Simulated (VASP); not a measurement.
# ScS (Fm-3m) in VASP: notebook

The runs below take ScS through relaxation of cell and atoms, with PBEsol.

Everything below comes from runs of VASP 6.6.1. Logs are shortened: lines on timing, memory, paths and dates and some standing lists are left out, and cuts for length are marked.

## (1) Starting point

It takes space group Fm-3m (No. 225, cubic). Conventional cell: a = 5.166 Å, b = 5.166 Å, c = 5.166 Å, α = 90.00°, β = 90.00°, γ = 90.00°. Around Sc (site symmetry m-3m) lie 6 S at 2.58 Å. S (site symmetry m-3m) has 6 Sc at 2.58 Å as nearest neighbours.

## (2) Relaxation of cell and atoms, PBEsol

Contents of INCAR:

```
SYSTEM = ScS
PREC     = Accurate       ! precision mode
ENCUT    = 520            ! plane-wave cutoff, eV
EDIFF    = 1E-7           ! SCF threshold, eV
ISMEAR   = 0              ! smearing method
SIGMA    = 0.1            ! smearing width, eV
LREAL    = .FALSE.        ! projectors in reciprocal space
LASPH    = .TRUE.         ! aspherical terms in the spheres
NELM     = 100            ! most SCF steps
ALGO     = Normal         ! electronic algorithm
ISIF     = 3              ! what is computed and relaxed
LWAVE    = .FALSE.        ! write WAVECAR
LCHARG   = .FALSE.        ! write CHGCAR
GGA      = PS             ! functional
IBRION   = 2              ! ionic algorithm
NSW      = 80             ! ionic steps
EDIFFG   = -0.002         ! ionic threshold
KPAR     = 4
```

Contents of KPOINTS:

```
Automatic mesh
0
G
  14 14 14
  0 0 0
```

Contents of POSCAR:

```
ScS
1.0
    0.0000000000      2.5830000000      2.5830000000
    2.5830000000      0.0000000000      2.5830000000
    2.5830000000      2.5830000000      0.0000000000
Sc S
1 1
Direct
    0.5000000000      0.5000000000      0.5000000000
    0.0000000000      0.0000000000      0.0000000000
```

Potentials or basis: VASP PAW PBE potentials, release 64 (Sc_sv, S).

Command:

```sh
cat potpaw_PBE.64/Sc_sv/POTCAR potpaw_PBE.64/S/POTCAR > POTCAR
mpirun -np 4 vasp_std > vasp.out
```

OUTCAR:

```text
SYSTEM = ScS
   PREC = Accurate
   ENCUT = 520
   EDIFF = 1E-7
   ISMEAR = 0
   LREAL = .FALSE.
   LASPH = .TRUE.
   NELM = 100
   ISIF = 3
   GGA = PS
   IBRION = 2
   NSW = 80
   EDIFFG = -0.002

 ion  position               nearest neighbor table
   1  0.500  0.500  0.500-   2 2.58   2 2.58   2 2.58   2 2.58   2 2.58   2 2.58
   2  0.000  0.000  0.000-   1 2.58   1 2.58   1 2.58   1 2.58   1 2.58   1 2.58

  LATTYP: Found a face centered cubic cell.
 ALAT       =     5.1660000000

  Lattice vectors:

 A1 = (   0.0000000000,   2.5830000000,   2.5830000000)
 A2 = (   2.5830000000,   0.0000000000,   2.5830000000)
 A3 = (   2.5830000000,   2.5830000000,   0.0000000000)

Analysis of symmetry for initial positions (statically):
=====================================================================
 Subroutine PRICEL returns:
 Original cell was already a primitive cell.

 Routine SETGRP: Setting up the symmetry group for a
 face centered cubic supercell.

 Subroutine GETGRP returns: Found 48 space group operations
 (whereof 48 operations were pure point group operations)
 out of a pool of 48 trial point group operations.

The static configuration has the point symmetry O_h .

Analysis of symmetry for dynamics (positions and initial velocities):
=====================================================================
 Subroutine PRICEL returns:
 Original cell was already a primitive cell.

 Routine SETGRP: Setting up the symmetry group for a
 face centered cubic supercell.

 Subroutine GETGRP returns: Found 48 space group operations
 (whereof 48 operations were pure point group operations)
 out of a pool of 48 trial point group operations.

The dynamic configuration has the point symmetry O_h .

 Subroutine INISYM returns: Found 48 space group operations
 (whereof 48 operations are pure point group operations),
 and found     1 'primitive' translations

----------------------------------------------------------------------------------------

                                     Primitive cell

  volume of cell :      34.4670

  direct lattice vectors                    reciprocal lattice vectors
     0.000000000  2.583000000  2.583000000    -0.193573364  0.193573364  0.193573364
     2.583000000  0.000000000  2.583000000     0.193573364 -0.193573364  0.193573364
     2.583000000  2.583000000  0.000000000     0.193573364  0.193573364 -0.193573364

  length of vectors
     3.652913632  3.652913632  3.652913632     0.335278902  0.335278902  0.335278902

  position of ions in fractional coordinates (direct lattice)
     0.500000000  0.500000000  0.500000000
     0.000000000  0.000000000  0.000000000

  ion indices of the primitive-cell ions
   primitive index   ion index
                 1           1
                 2           2

----------------------------------------------------------------------------------------

 KPOINTS: Automatic mesh

Automatic generation of k-mesh.
 Grid dimensions read from file:
 generate k-points for:   14   14   14

 Generating k-lattice:

  Cartesian coordinates                     Fractional coordinates (reciprocal lattice)
    -0.013826669  0.013826669  0.013826669     0.071428571  0.000000000  0.000000000
     0.013826669 -0.013826669  0.013826669     0.000000000  0.071428571  0.000000000
     0.013826669  0.013826669 -0.013826669     0.000000000  0.000000000  0.071428571

  Length of vectors
     0.023948493  0.023948493  0.023948493

  Shift w.r.t. Gamma in fractional coordinates (k-lattice)
     0.000000000  0.000000000  0.000000000

 Subroutine IBZKPT returns following result:
 ===========================================

 Found    104 irreducible k-points:

 Following reciprocal coordinates:
            Coordinates               Weight
  0.000000  0.000000  0.000000      1.000000
  0.071429  0.000000  0.000000      8.000000
  0.142857  0.000000  0.000000      8.000000
  0.214286  0.000000  0.000000      8.000000
  0.285714  0.000000  0.000000      8.000000
  0.357143  0.000000  0.000000      8.000000
[... 16 lines left out ...]
  0.214286  0.142857  0.000000     24.000000
  0.285714  0.142857  0.000000     24.000000
 [... further k-points ...]
   k-points           NKPTS =    104   k-points in BZ     NKDIM =    104   number of bands    NBANDS=     12
   number of dos      NEDOS =    301   number of ions     NIONS =      2
   total plane-waves  NPLWV =  21952
   dimension x,y,z NGX =    28 NGY =   28 NGZ =   28
   dimension x,y,z NGXF=    56 NGYF=   56 NGZF=   56
   ions per type =               1   1
   NGX,Y,Z   is equivalent  to a cutoff of  12.74, 12.74, 12.74 a.u.
   NGXF,Y,Z  is equivalent  to a cutoff of  25.49, 25.49, 25.49 a.u.
 SYSTEM =  ScS
   PREC   = accura    normal or accurate (medium, high low for compatibility)
   ISTART =      0    job   : 0-new  1-cont  2-samecut
   ICHARG =      2    charge: 1-file 2-atom 10-const
   ISPIN  =      1    spin polarized calculation?
   LNONCOLLINEAR =      F non collinear calculations
   LSORBIT =      F    spin-orbit coupling
   LASPH  =      T    aspherical Exc in radial PAW
   ENCUT  =  520.0 eV  38.22 Ry    6.18 a.u.   6.79  6.79  6.79*2*pi/ulx,y,z
   NELM   =    100;   NELMIN=  2; NELMDL= -5     # of ELM steps
   EDIFF  = 0.1E-06   stopping-criterion for ELM
   LREAL  =      F    real-space projection
   EDIFFG = -.2E-02   stopping-criterion for IOM
   NSW    =     80    number of steps for IOM
   IBRION =      2    ionic relax: 0-MD 1-quasi-New 2-CG
   NFREE  =      1    steps in history (QN), initial steepest desc. (CG)
   ISIF   =      3    stress and relaxation
   ISYM   =      2    0-nonsym 1-usesym 2-fastsym
   POTIM  = 0.5000    time-step for ionic-motion
   TEBEG  =    0.0;   TEEND  =   0.0 temperature during run
   PSTRESS=    0.0 pullay stress
   NELECT =      17.0000    total number of electrons
   NUPDOWN=      -1.0000    fix difference up-down
   EMIN   =  10.00;   EMAX   =-10.00  energy-range for DOS
   EFERMI =   0.00;   METHOD = LEGACY
   ISMEAR =     0;   SIGMA  =   0.10  broadening in eV -4-tet -1-fermi 0-gaus
   EFERMI_NEDOS =   21; number of points for ismear=-14 and -15
   IALGO  =     38    algorithm
   IMIX   =      4    mixing-type and parameters
     AMIX     =   0.40;   BMIX     =  1.00
     AMIX_MAG =   1.60;   BMIX_MAG =  1.00
  volume/ion in A,a.u.               =      17.23       116.30
  Fermi-wavevector in a.u.,A,eV,Ry     =   1.293471  2.444306 22.763465  1.673068
  Thomas-Fermi vector in A             =   2.425115
   LORBIT       =      0    0 simple, 1 ext, 2 COOP (PROOUT), +10 PAW based schemes
   GGA     = PS    functional components
   LHFCALC =     F    Hartree Fock is set to
   AEXX    =    0.0000 exact exchange contribution
   IVDW    =     0    specifies the selected vdW correction
   LEPSILON=     F    determine dielectric tensor
   LRPA    =     F    only Hartree local field effects (RPA)
 conjugate gradient relaxation of ions
 non-spin polarized calculation
 Gauss-broadening in eV      SIGMA  =   0.10
  energy-cutoff  :      520.00
  volume of cell :       34.47
 maximum number of plane-waves:       944
   NGX = 13   NGY = 13   NGZ = 13

--------------------------------------- Ionic step        1  -------------------------------------------

 number of electron      17.0000001 magnetization

 Free energy of the ion-electron system (eV)
  ---------------------------------------------------
  ext. energy  EPLUGINS =         0.00000000
  ---------------------------------------------------
  free energy    TOTEN  =       -14.96625845 eV

  energy without entropy =      -14.95939678  energy(sigma->0) =      -14.96282762

------------------------ aborting loop because EDIFF is reached ----------------------------------------

  FORCE on cell =-STRESS in cart. coord.  units (eV):
  Direction    XX          YY          ZZ          XY          YZ          ZX
  --------------------------------------------------------------------------------------
  -------------------------------------------------------------------------------------
  Total       -0.1762420     -0.1762420     -0.1762420      0.0000000     -0.0000000      0.0000000
  in kB       -8.1925056     -8.1925056     -8.1925056      0.0000000     -0.0000000      0.0000000
  external PRESSURE =      -8.1925056 kB  Pullay stress =       0.0000000 kB
[... 57 lines left out ...]
  energy  without entropy=      -14.9598139147  energy(sigma->0) =      -14.96321128

--------------------------------------- Ionic step        3  -------------------------------------------

 number of electron      17.0000000 magnetization

 Free energy of the ion-electron system (eV)
  ---------------------------------------------------
  ext. energy  EPLUGINS =         0.00000000
  ---------------------------------------------------
  free energy    TOTEN  =       -14.96692938 eV

  energy without entropy =      -14.96010715  energy(sigma->0) =      -14.96351827

 E-fermi :   7.7407     XC(G=0): -11.0971

 val. band max:        7.7355647631   @ k =  -0.1429   0.0714   0.0000
 cond. band min:       7.7491450450   @ k =   0.5000   0.2143   0.0000
 fundamental gap:      0.0135802820
 Fermi energy:         7.7406550140

 k-point     1 :       0.0000    0.0000    0.0000
  band No.  band energies     occupation
      1     -42.2951      2.00000
      2     -20.9996      2.00000
      3     -20.9996      2.00000
      4     -20.9996      2.00000
      5      -7.8750      2.00000
      6       4.7993      2.00000
      7       4.7993      2.00000
      8       4.7993      2.00000
      9       7.3887      2.00000
     10       7.3887      2.00000
     11       7.3887      2.00000
     12       7.9156      0.01336
[... 331 lines left out ...]
 k-point    24 :       0.2857    0.1429    0.0000
  band No.  band energies     occupation
      1     -42.2840      2.00000
      2     -21.1023      2.00000
      3     -21.0233      2.00000
      4     -21.0199      2.00000
      5      -7.1543      2.00000
      6       1.9067      2.00000
      7       3.4113      2.00000
      8       3.6704      2.00000
      9       7.0967      2.00000
     10       8.6022      0.00000
     11       9.0116      0.00000
     12       9.4782      0.00000

 [... further k-points ...]
[... 5 lines left out ...]
  --------------------------------------------------------------------------------------
  -------------------------------------------------------------------------------------
  Total       -0.0001461     -0.0001461     -0.0001461      0.0000000     -0.0000000      0.0000000
  in kB       -0.0068438     -0.0068438     -0.0068438      0.0000000     -0.0000000      0.0000000
  external PRESSURE =      -0.0068438 kB  Pullay stress =       0.0000000 kB
[... 17 lines left out ...]
  FREE ENERGIE OF THE ION-ELECTRON SYSTEM (eV)
  ---------------------------------------------------
  free  energy   TOTEN  =       -14.9669293831 eV

  energy  without entropy=      -14.9601071527  energy(sigma->0) =      -14.96351827

 reached required accuracy - stopping structural energy minimisation
```

It took 20 s on 4 MPI ranks of Intel Xeon Platinum 8488C (Sapphire Rapids), shared host; peak memory 0.19 GiB.

What came out:

| Item | Value |
| --- | --- |
| Free energy | -14.9669 eV |
| Relaxed volume | 17.10 Å³/atom |
| Relaxed cell | a = 3.644 Å, b = 3.644 Å, c = 3.644 Å, α = 60.00°, β = 60.00°, γ = 60.00° |
| Space group after relaxing (to 0.05 Å) | Fm-3m (No. 225) |
| Energy gained by relaxing | 0.3 meV/atom |
| Ionic steps | 3 |
| Pressure after relaxing | 0.0 GPa |
| Band gap on the k mesh | none (metal or under the smearing width) |

Step by step:
```csv
step,energy change (eV),largest force (eV/Å),pressure (GPa),volume (Å³)
1,0.0000,0.0000,-0.82,34.47
2,-0.0004,0.0000,0.58,34.03
3,-0.0007,0.0000,0.00,34.21
```

Final structure:
```
Sc S
1.0
     0.00000    2.57648    2.57648
     2.57648    0.00000    2.57648
     2.57648    2.57648    0.00000
Sc S
1 1
Cartesian
  2.5765 2.5765 2.5765
  0.0000 0.0000 0.0000
```

Levels at points of the mesh, in eV from the Fermi level:
```
           k point  band 5  band 6  band 7  band 8  band 9  band 10  band 11  band 12
(0.00, 0.00, 0.00)  -15.62   -2.94   -2.94   -2.94   -0.35    -0.35    -0.35     0.17
(0.50, 0.00, 0.00)  -14.12   -7.61   -5.04   -5.04    1.80     1.80     2.07     2.32
(0.50, 0.50, 0.00)  -14.43   -6.43   -4.22   -4.22   -2.30     1.07     2.36     2.36
```

Caveat: the PAW data sets were made with another functional, which shifts forces and pressure a little.

## (3) Relaxation of cell and atoms, PBEsol

This run uses another cell than the first one, of 17.10 Å³/atom, 0.992 times its volume.

INCAR is that of step 2.

KPOINTS is that of step 2.

Contents of POSCAR:

```
ScS                                     
1.0
    0.0000000000      2.5764835476      2.5764835476
    2.5764835476     -0.0000000000      2.5764835476
    2.5764835476      2.5764835476     -0.0000000000
  Sc              S             
     1     1
Direct
     0.5000000000000000    0.5000000000000000    0.5000000000000000
     0.0000000000000000    0.0000000000000000    0.0000000000000000
```

Potentials or basis: VASP PAW PBE potentials, release 64 (Sc_sv, S).

Command:

```sh
cat potpaw_PBE.64/Sc_sv/POTCAR potpaw_PBE.64/S/POTCAR > POTCAR
mpirun -np 4 vasp_std > vasp.out
```

Wall time 9.7 s (4 MPI ranks of Intel Xeon Platinum 8488C (Sapphire Rapids), shared host); peak memory 0.18 GiB.

Results (log left out):

```yaml
Free_energy: -14.9668 eV
Pressure_after_relaxing: 0.0 GPa
Band_gap_on_the_k_mesh: none (metal or under the smearing width)
```

Final structure:
```
Sc S
1.0
     0.00000    2.57648    2.57648
     2.57648    0.00000    2.57648
     2.57648    2.57648    0.00000
Sc S
1 1
Direct
  0.50000 0.50000 0.50000
  0.00000 0.00000 0.00000
```

Levels at points of the mesh, in eV from the Fermi level:
```
           k point  band 7  band 8  band 9  band 10  band 11  band 12
(0.00, 0.00, 0.00)   -2.94   -2.94   -0.35    -0.35    -0.35     0.17
(0.50, 0.00, 0.00)   -5.04   -5.04    1.80     1.80     2.07     2.32
(0.50, 0.50, 0.00)   -4.22   -4.22   -2.30     1.07     2.36     2.36
```

Caveat: the relaxation stopped at its first step, so nothing moved; the PAW data sets were made with another functional, which shifts forces and pressure a little.
